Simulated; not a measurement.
Crystal: Pt2W.

```
Pt W
1.0
    -1.38637    1.98220    4.15326
     1.38637   -1.98220    4.15326
     1.38637    1.98220   -4.15326
Pt W
2 1
Direct
  0.33678 0.33678 0.00000
  0.66322 0.66322 0.00000
  0.00000 0.00000 0.00000
```

The cell comes from a database or a generator and needn't be the stable form of this composition.

Base run:

```yaml
Program: an electronic-structure code
Functional: PBEsol
Potentials_or_basis: all-electron LAPW, scalar-relativistic
Cutoff: 285 eV
Density_cutoff: 1139 eV
Basis_error_allowed: 0.001 eV/atom
k_mesh: 12 × 12 × 12
Occupations: fermi-dirac, width 0.05 eV
Spin: no spin polarisation
```

Its results: pressure -5.1 GPa; largest force 0.010 eV/Å.

Problem. The run is repeated on the same cell with these changes: functional from PBEsol to r2SCAN; basis error allowed from 0.001 eV/atom to 0.002 eV/atom. What comes out?

Solution. Pressure -0.9 GPa; largest force 0.005 eV/Å.

Not every run made on this cell is shown here.

Wall times with 3 atoms in the input: r2SCAN band structure, 99 s on 2 threads of Intel Xeon 6975P-C (Granite Rapids); PBEsol single point, 10 min on 2 threads of Intel Xeon at 2.5 GHz (Skylake/Cascade Lake). This isn't a like-for-like benchmark. The hosts were shared with other jobs. The program was a development build.
